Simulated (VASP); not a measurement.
Write the native input for VASP 6.6.1 that does the following.

```yaml
Task: single point
Functional: PBE
Potentials_or_basis: VASP PAW PBE potentials, release 64 (Ca_sv, Se)
Cutoff: 520 eV
k_mesh: 6 × 6 × 6
Occupations: gaussian, width 0.02 eV
Spin: no spin polarisation
Dipole_correction: no
Further_INCAR_settings: ALGO = Fast; EDIFF = 1e-06; NBANDS = 15
```

The structure of CaSe lies in POSCAR:

```
CaSe
1.0
    0.0061710000      3.4161930000      3.4725570000
    3.4187340000      0.0173580000      3.4613700000
    3.4671450000      3.4534170000     -0.0310530000
Ca Se
1 1
Direct
    0.0094681818      0.0081318182     -0.0119530303
    0.7405318182      0.7418681818      0.7619530303
```

The cell comes from a database or a generator and needn't be the stable form of this composition.

The cell isn't the ideal one: all atoms moved at random, cell strained at random.

One way to write it, as run:

INCAR

```
SYSTEM = CaSe
PREC = Accurate ; ENCUT = 520
EDIFF = 1E-6 ; ISMEAR = 0
SIGMA = 0.02 ; LREAL = .FALSE.
LASPH = .TRUE. ; NELM = 100
ALGO = Fast ; ISIF = 2
LWAVE = .FALSE. ; LCHARG = .FALSE.
GGA = PE ; NBANDS = 15
```

KPOINTS

```
regular mesh
0
G
  6 6 6
  0 0 0
```

Potentials or basis: VASP PAW PBE potentials, release 64 (Ca_sv, Se).

Command:

```bash
$ cat potpaw_PBE.64/Ca_sv/POTCAR potpaw_PBE.64/Se/POTCAR > POTCAR
$ mpirun -np 1 vasp_std > vasp.out
```

It gave:

| Property | Result |
| --- | --- |
| Pressure | -3.2 GPa |
| Largest force | 0.327 eV/Å |
| Band gap on the k mesh | 2.68 eV, indirect (least direct gap 2.72 eV) |

Run time: 110 s on 1 thread of Intel(R) Xeon(R) Platinum 8559C (Emerald Rapids) (shared host), peak memory 0.31 GiB.
